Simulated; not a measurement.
A series in volume scale on SnS

All results are calculated. Periodic Kohn-Sham DFT of a crystal at fixed atoms, scaled to volume_scale times the given cell; pressure positive in compression, energy less spherical unpolarised free atoms, largest_vzz the field gradient of largest size among the nuclei.

The cell before it is scaled or strained (space group Fm-3m, No. 225):
```
SnS
1.0
      0.0000     2.9000     2.9000
      2.9000     0.0000     2.9000
      2.9000     2.9000     0.0000
Sn S
1 1
Direct
  0.50000 0.50000 0.50000
  0.00000 0.00000 0.00000
```

Settings of every row: method frozen-core PAW; functional PBE; relativity scalar; k mesh 9x9x9; filling fermi-dirac; smearing width 0.03 eV; wave cutoff 420 eV; paw set soft_2.

Atom start moment: 0 on all atoms.

Limits of some rows: small gap, it may come from the mesh (row 1, 2, 3, 4, 6, 7, 9).

```csv
row,volume scale,V (Å³/atom),pressure (GPa)
1,0.94,22.926,5.605
2,0.96,23.413,4.067
3,0.98,23.901,2.676
4,0.99,24.145,2.032
5,1,24.389,1.42
6,1.01,24.633,0.838
7,1.02,24.877,0.284
8,1.04,25.365,?
9,1.06,25.852,-1.67
```

Question: what pressure should row 8 give?

Worked fit of pressure. Take u = (V_r/V)^(2/3) − 1 with V_r = 24.267 Å³ an atom, which is twice the finite (Eulerian) strain; such expansions in the strain, on which the Birch-Murnaghan equation of state is built, carry the rest volume and the bulk modulus. The shown rows have u = 0.03862, 0.02417, 0.01018, 0.00337, -0.00334, -0.00993, -0.01641, -0.0413. Least squares give pressure = 1.722 + 91.332 × u + 230.89 × u² + 197 × u³ GPa; a parabola predicts inner rows, each left out in turn, worse (root mean square 0.0031 against 0.00059 GPa). The rows lie off it by 0.000, 0.000, 0.000, 0.000, 0.000, 0.000, -0.001, 0.000. The pressure vanishes at u = -0.0198, or V = 25.01 Å³ an atom, and there the bulk modulus at fixed shape and fractions is B = −V dP/dV = (2/3)(1 + u) dP/du = 53.8 GPa. The withheld row has u = -0.02907, so the fit gives 1.722 + 91.332 × (-0.02907) + 230.89 × (-0.02907)² + 197 × (-0.02907)³ = -0.743 GPa.

The calculation gave -0.742 GPa. The fit lies 0.001 GPa (0.014 % of the column's range) below it, one unit of the last digit.

Cost: 9 timed runs behind this (inputs of 2 atoms) took 2.2 to 10 s of wall time each (median 2.4 s), on one thread of Intel Xeon Platinum 8488C (Sapphire Rapids), where recorded. Some hosts were shared with other jobs. The program was a development build.
